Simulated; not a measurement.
# HfPt: 20 steps of 2.0 fs from 500 K

Computed with DFT, PBEsol, all-electron LAPW, scalar-relativistic.

Command: `dft run input.yaml --threads 2 --pin off --max-ram 4096MiB --backend cpu --events-out ev --progress --plain --runs-dir out` The run took 58 min on 2 threads of Arm Neoverse V1, on a shared host, peak memory 1.2 GiB.

```yaml
crystal:
  lattice:
    - [6.46, 0.0, 0.0]
    - [0.0, 3.23, 0.0]
    - [0.0, 0.0, 3.23]
  atoms:
    - { symbol: Hf, position: [0.0, 0.0, 0.0] }
    - { symbol: Hf, position: [0.5, 0.0, 0.0] }
    - { symbol: Pt, position: [0.25, 0.5, 0.5] }
    - { symbol: Pt, position: [0.75, 0.5, 0.5] }
kpoints:
  mp_grid: { grid: [3, 6, 6] }
scf:
  occupations: { method: fermi_dirac, width: 0.08 }
hamiltonian:
  xc: pbesol
  pseudopotentials: { kind: all_electron, lapw: { basis_error: 0.001 } }
output:
  forces: true
  stress: true
md:
  timestep: 2.0
  n_steps: 20
  ensemble: nvt_langevin
  temperature: 500
  initial_velocities: maxwell_boltzmann
  seed: 302194
```

No spin–orbit coupling, which matters for the heavy atoms here.

The geometry is COD entry 1522741, unchecked; take it as a test cell.

Each frame lists Cartesian positions (Å) and forces (eV/Å). Free energies count from the first step, -1821893.7517 eV.

Step 0 (t = 0.0 fs): E = 0.0 meV, T = 375 K

```
Hf    0.0000    0.0000    0.0000     0.000   0.000   0.000
Hf    3.2300    0.0000    0.0000     0.000   0.000   0.000
Pt    1.6150    1.6150    1.6150     0.000   0.000   0.000
Pt    4.8450    1.6150    1.6150     0.000   0.000   0.000
```

Step 1 (t = 2.0 fs): E = +0.5 meV, T = 430 K

```
Hf    0.0020    0.0001   -0.0020    -0.025   0.011   0.029
Hf    3.2313   -0.0052   -0.0042    -0.013   0.045   0.043
Pt    1.6145    1.6162    1.6182     0.016  -0.025  -0.037
Pt    4.8426    1.6180    1.6172     0.021  -0.032  -0.034
```

Step 2 (t = 4.0 fs): E = +1.9 meV, T = 467 K

```
Hf    0.0037    0.0000   -0.0042    -0.043   0.024   0.057
Hf    3.2327   -0.0110   -0.0091    -0.025   0.094   0.089
Pt    1.6148    1.6173    1.6215     0.027  -0.052  -0.077
Pt    4.8404    1.6211    1.6191     0.041  -0.066  -0.069
```

Step 3 (t = 6.0 fs): E = +4.4 meV, T = 476 K

```
Hf    0.0050   -0.0003   -0.0066    -0.056   0.040   0.085
Hf    3.2339   -0.0166   -0.0147    -0.036   0.145   0.138
Pt    1.6152    1.6188    1.6248     0.034  -0.082  -0.119
Pt    4.8386    1.6245    1.6203     0.058  -0.103  -0.103
```

Step 4 (t = 8.0 fs): E = +8.0 meV, T = 479 K

```
Hf    0.0063   -0.0005   -0.0094    -0.070   0.056   0.114
Hf    3.2349   -0.0223   -0.0201    -0.045   0.198   0.185
Pt    1.6153    1.6207    1.6281     0.041  -0.113  -0.161
Pt    4.8370    1.6281    1.6214     0.075  -0.141  -0.138
```

Step 5 (t = 10.0 fs): E = +12.6 meV, T = 479 K

```
Hf    0.0081   -0.0014   -0.0125    -0.092   0.077   0.143
Hf    3.2358   -0.0285   -0.0247    -0.052   0.255   0.226
Pt    1.6152    1.6227    1.6309     0.049  -0.149  -0.199
Pt    4.8352    1.6316    1.6223     0.095  -0.183  -0.170
```

Step 6 (t = 12.0 fs): E = +18.3 meV, T = 485 K

```
Hf    0.0098   -0.0032   -0.0159    -0.118   0.103   0.174
Hf    3.2364   -0.0350   -0.0283    -0.058   0.313   0.260
Pt    1.6148    1.6245    1.6338     0.058  -0.187  -0.235
Pt    4.8328    1.6352    1.6232     0.117  -0.229  -0.199
```

Step 7 (t = 14.0 fs): E = +24.6 meV, T = 374 K

```
Hf    0.0118   -0.0046   -0.0190    -0.150   0.120   0.207
Hf    3.2366   -0.0413   -0.0312    -0.059   0.364   0.294
Pt    1.6140    1.6254    1.6374     0.068  -0.218  -0.272
Pt    4.8305    1.6379    1.6245     0.140  -0.266  -0.228
```

Step 8 (t = 16.0 fs): E = +31.6 meV, T = 455 K

```
Hf    0.0136   -0.0059   -0.0221    -0.178   0.135   0.244
Hf    3.2370   -0.0474   -0.0330    -0.061   0.411   0.325
Pt    1.6133    1.6259    1.6415     0.078  -0.246  -0.310
Pt    4.8284    1.6400    1.6266     0.162  -0.300  -0.259
```

Step 9 (t = 18.0 fs): E = +39.4 meV, T = 414 K

```
Hf    0.0146   -0.0074   -0.0252    -0.193   0.149   0.283
Hf    3.2381   -0.0537   -0.0336    -0.079   0.460   0.352
Pt    1.6128    1.6259    1.6460     0.088  -0.273  -0.345
Pt    4.8260    1.6423    1.6294     0.184  -0.336  -0.289
```

Step 10 (t = 20.0 fs): E = +47.1 meV, T = 411 K

```
Hf    0.0159   -0.0086   -0.0274    -0.208   0.159   0.317
Hf    3.2399   -0.0596   -0.0333    -0.105   0.504   0.374
Pt    1.6121    1.6256    1.6508     0.102  -0.295  -0.377
Pt    4.8234    1.6442    1.6319     0.211  -0.368  -0.314
```

Step 11 (t = 22.0 fs): E = +54.9 meV, T = 400 K

```
Hf    0.0177   -0.0092   -0.0288    -0.232   0.166   0.347
Hf    3.2417   -0.0654   -0.0324    -0.128   0.546   0.391
Pt    1.6107    1.6252    1.6558     0.120  -0.314  -0.405
Pt    4.8211    1.6460    1.6343     0.240  -0.398  -0.334
```

Step 12 (t = 24.0 fs): E = +63.5 meV, T = 438 K

```
Hf    0.0197   -0.0097   -0.0297    -0.262   0.172   0.375
Hf    3.2434   -0.0713   -0.0316    -0.153   0.587   0.408
Pt    1.6082    1.6245    1.6606     0.143  -0.331  -0.431
Pt    4.8189    1.6482    1.6368     0.272  -0.428  -0.353
```

Step 13 (t = 26.0 fs): E = +72.5 meV, T = 408 K

```
Hf    0.0213   -0.0099   -0.0302    -0.287   0.178   0.400
Hf    3.2452   -0.0766   -0.0305    -0.184   0.628   0.424
Pt    1.6058    1.6237    1.6655     0.165  -0.346  -0.454
Pt    4.8159    1.6512    1.6391     0.306  -0.461  -0.369
```

Step 14 (t = 28.0 fs): E = +81.6 meV, T = 457 K

```
Hf    0.0226   -0.0095   -0.0301    -0.308   0.182   0.421
Hf    3.2471   -0.0813   -0.0288    -0.218   0.669   0.436
Pt    1.6038    1.6230    1.6707     0.185  -0.359  -0.476
Pt    4.8127    1.6549    1.6412     0.340  -0.493  -0.382
```

Step 15 (t = 30.0 fs): E = +91.5 meV, T = 374 K

```
Hf    0.0242   -0.0091   -0.0307    -0.332   0.185   0.445
Hf    3.2491   -0.0860   -0.0273    -0.250   0.710   0.449
Pt    1.6021    1.6225    1.6760     0.206  -0.372  -0.499
Pt    4.8096    1.6583    1.6427     0.376  -0.524  -0.395
```

Step 16 (t = 32.0 fs): E = +101.6 meV, T = 334 K

```
Hf    0.0259   -0.0092   -0.0319    -0.355   0.191   0.469
Hf    3.2512   -0.0910   -0.0259    -0.281   0.751   0.456
Pt    1.6005    1.6222    1.6806     0.226  -0.387  -0.521
Pt    4.8069    1.6609    1.6435     0.410  -0.554  -0.404
```

Step 17 (t = 34.0 fs): E = +111.7 meV, T = 363 K

```
Hf    0.0277   -0.0093   -0.0326    -0.376   0.193   0.487
Hf    3.2539   -0.0961   -0.0242    -0.320   0.791   0.460
Pt    1.5992    1.6217    1.6848     0.248  -0.401  -0.538
Pt    4.8038    1.6629    1.6441     0.448  -0.584  -0.410
```

Step 18 (t = 36.0 fs): E = +121.8 meV, T = 340 K

```
Hf    0.0297   -0.0091   -0.0331    -0.398   0.192   0.502
Hf    3.2570   -0.1013   -0.0222    -0.362   0.831   0.460
Pt    1.5980    1.6212    1.6886     0.271  -0.413  -0.551
Pt    4.8002    1.6644    1.6442     0.490  -0.611  -0.411
```

Step 19 (t = 38.0 fs): E = +132.1 meV, T = 344 K

```
Hf    0.0319   -0.0092   -0.0334    -0.420   0.192   0.515
Hf    3.2603   -0.1062   -0.0204    -0.406   0.869   0.461
Pt    1.5973    1.6209    1.6924     0.293  -0.424  -0.564
Pt    4.7965    1.6653    1.6444     0.532  -0.637  -0.412
```

Step 20 (t = 40.0 fs): E = +142.2 meV, T = 258 K

```
Hf    0.0344   -0.0095   -0.0340    -0.443   0.192   0.529
Hf    3.2634   -0.1106   -0.0185    -0.442   0.905   0.461
Pt    1.5973    1.6206    1.6957     0.312  -0.436  -0.576
Pt    4.7930    1.6659    1.6448     0.572  -0.661  -0.414
```

(1) What is the mean temperature over the last 11 frames?

Answers

(1) 375 K; so short a run of so small a cell isn't equilibrated.
